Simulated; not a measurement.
**Does relaxation matter for the field gradients of SnI₄?**

Start: a COD entry, atoms as given.

Space group Pa-3 (No. 205); a = 12.2600 Å.

| site | Wyckoff | site symmetry | x | y | z |
| --- | --- | --- | --- | --- | --- |
| Sn | 8c | .3. | 0.1250 | 0.1250 | 0.1250 |
| I9 | 8c | .3. | 0.2520 | 0.2520 | 0.2520 |
| I17 | 24d | 1 | 0.9980 | 0.9980 | 0.2520 |

One atom of each set is listed.

Computed with an electronic-structure code: DFT, PBE, plane waves and PAW, scalar-relativistic, 420 eV cutoff, Γ-centred 3×3×3 k-points, Fermi–Dirac smearing 0.02 eV.

The largest force at the start is 0.13 eV/Å. Relaxing the ions at fixed cell moves them by 0.112 Å at most (atom 18, I) and 0.105 Å rms.

| site | moved (Å) | first shell before | first shell after | V_zz before (10²¹ V/m²) | η before |
| --- | --- | --- | --- | --- | --- |
| Sn | 0.089 | 4 I at 2.70 Å | 4 I at 2.70–2.71 Å | -0.007 | 0.00 |
| I9 | 0.095 | 1 Sn at 2.70 Å | 1 Sn at 2.70 Å | 85.3 | 0.00 |
| I17 | 0.112 | 1 Sn at 2.70 Å | 1 Sn at 2.71 Å | 85.2 | 0.00 |

(1) What are V_zz and η after the relaxation?

## Answers

(1) 

```json
{"site": "Sn", "V_zz after": "-0.43", "η after": "0.00", "change of V_zz": "-0.43"}
{"site": "I9", "V_zz after": "86.7", "η after": "0.00", "change of V_zz": "+1.35"}
{"site": "I17", "V_zz after": "84.9", "η after": "0.01", "change of V_zz": "-0.25"}
```

The largest change of V_zz is on I9, from 85.3 to 86.7. The whole tensor moves most on I17, by 3.19 along its most changed direction. In per cent, |V_zz| changes by 0 to +2 on I (all sites that start above 0.5).

Without spin–orbit coupling the gradients at and beside I can be off by some per cent, at some sites by more.

Timing: of two timed runs behind this (inputs of 40 atoms), the shorter needed 2.4 min of wall time and the longer 7.2 min, on 4 threads of Arm Neoverse V1. Launch command: `dft run input.yaml --threads 4 --pin off --max-ram 8192MiB --backend cpu --events-out ev --progress --plain --runs-dir out`. The hosts were shared, so the times are rough. The program was a development build.
